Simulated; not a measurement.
**What moves the pressure of ScS?**

```xyz
2
Lattice="0.0000 2.5830 2.5830 2.5830 0.0000 2.5830 2.5830 2.5830 0.0000" Properties=species:S:1:pos:R:3 pbc="T T T"
Sc    2.5830    2.5830    2.5830
S     0.0000    0.0000    0.0000
```

Atom numbers follow the list: Sc1, S2.

The cell is COD entry 1539525, as deposited and not checked against the literature; nothing was relaxed.

Spin polarisation is left out, and whether a magnetic state lies lower isn't shown here.

The calculation used DFT, PBE, all-electron LAPW, scalar-relativistic.

The runs use a Γ-centred 10×10×10 k mesh, Fermi–Dirac smearing of 0.02 eV, basis error target 0.25 meV/atom, no spin polarisation.

In this reference run the pressure is 3.1 GPa (positive in compression). Each change below is made alone, on the same k mesh, with fractional coordinates held unless an atom is moved; x, y and z are the Cartesian axes.

(1) Order the changes by the shift of the pressure, most negative first.
A. volume scaled by 0.97
B. functional r2scan
C. functional pbesol
D. volume scaled by 1.03
E. spin-orbit coupling on
F. functional lda

## Answers

(1) F (-7.5 GPa), C (-4.4 GPa), D (-3.1 GPa), B (-0.4 GPa), E (0.0 GPa), A (+3.7 GPa).

Time and hardware: 7 timed runs behind this (inputs of 2 atoms) took 10 s to 1.9 min of wall time each (median 13 s), on one thread (processor not recorded). The program was a development build.
